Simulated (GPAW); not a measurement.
A calculation with GPAW 26.7.0 of TaRu (ASE script, structure typed inline):

run.py

```python
from ase import Atoms
from ase.dft.bandgap import bandgap
from ase.io import write
from ase.units import Bohr, GPa
from gpaw import GPAW, PW
from gpaw.elf import elf_from_dft_calculation

atoms = Atoms(['Ta', 'Ru'],
              cell=[[3.187, 0.0, 0.0],
                    [0.0, 3.187, 0.0],
                    [0.0, 0.0, 3.187]],
              scaled_positions=[[0.5, 0.5, 0.5],
                                [0.0, 0.0, 0.0]],
              pbc=True)

calc = GPAW(mode=PW(600),
            xc='PBE',
            kpts={'size': (8, 8, 8), 'gamma': True},
            occupations={'name': 'fermi-dirac', 'width': 0.05},
            nbands=28,
            convergence={'density': 1e-05, 'energy': 1e-05},
            maxiter=150,
            txt='gpaw.txt')
atoms.calc = calc
energy = atoms.get_potential_energy()
forces = atoms.get_forces()
stress = atoms.get_stress()
calc.write('gs.gpw')
write('result.traj', atoms)
print(f'Energy: {energy:.6f} eV')
print('Forces (eV/A):')
print(forces.round(4))
print('Stress (GPa):', (stress / GPa).round(3))
print('Fermi level:', round(calc.get_fermi_level(), 4), 'eV')
print(f'Gap: {bandgap(calc)[0]:.4f} eV, direct: {bandgap(calc, direct=True)[0]:.4f} eV')

# fields on the real-space grid
write('density.cube', atoms, data=calc.get_pseudo_density() * Bohr**3)
write('potential.cube', atoms, data=calc.get_electrostatic_potential())
write('elf.cube', atoms, data=elf_from_dft_calculation(calc).data)
```

Potentials or basis: GPAW PAW data sets (gpaw-data 1.2.1), pw.

Launch:

```sh
$ OMP_NUM_THREADS=1 python run.py
```

Question: Write the same calculation in another form: cli, structure from a P1 CIF.

Answer: As run:

Contents of TaRu.cif:

```cif
data_TaRu
_cell_length_a 3.18700000
_cell_length_b 3.18700000
_cell_length_c 3.18700000
_cell_angle_alpha 90.00000000
_cell_angle_beta 90.00000000
_cell_angle_gamma 90.00000000
_space_group_name_H-M_alt 'P1'
_space_group_name_Hall 'P 1'
_space_group_IT_number 1
loop_
_space_group_symop_operation_xyz
'x,y,z'
loop_
_atom_site_label
_atom_site_type_symbol
_atom_site_symmetry_multiplicity
_atom_site_Wyckoff_symbol
_atom_site_fract_x
_atom_site_fract_y
_atom_site_fract_z
_atom_site_occupancy
Ta1 Ta 1 a 0.5000000000 0.5000000000 0.5000000000 1
Ru1 Ru 1 a 0.0000000000 0.0000000000 0.0000000000 1
```

Potentials or basis: GPAW PAW data sets (gpaw-data 1.2.1), pw.

Launch:

```console
$ OMP_NUM_THREADS=1 gpaw run TaRu.cif -p 'mode=PW(600),xc=PBE,kpts={size:(8,8,8),gamma:True},occupations={name:fermi-dirac,width:0.05},nbands=28,convergence={density:1e-05,energy:1e-05},maxiter=150,txt=gpaw.txt' --properties efs -w gs.gpw
```

Both were run:

|  | ASE script, structure typed inline | cli, structure from a P1 CIF |
| --- | --- | --- |
| Pressure | -2.7 GPa | -2.7 GPa |
| Band gap on the k mesh | none (metal or under the smearing width) | none (metal or under the smearing width) |

Keys that steer only the numerical path or the files written may differ.

Of two timed runs behind this (PBE single point; inputs of 2 atoms), the shorter needed 19 s of wall time and the longer 20 s, on one thread of Arm Neoverse V1. The hosts were shared, so the times are rough.
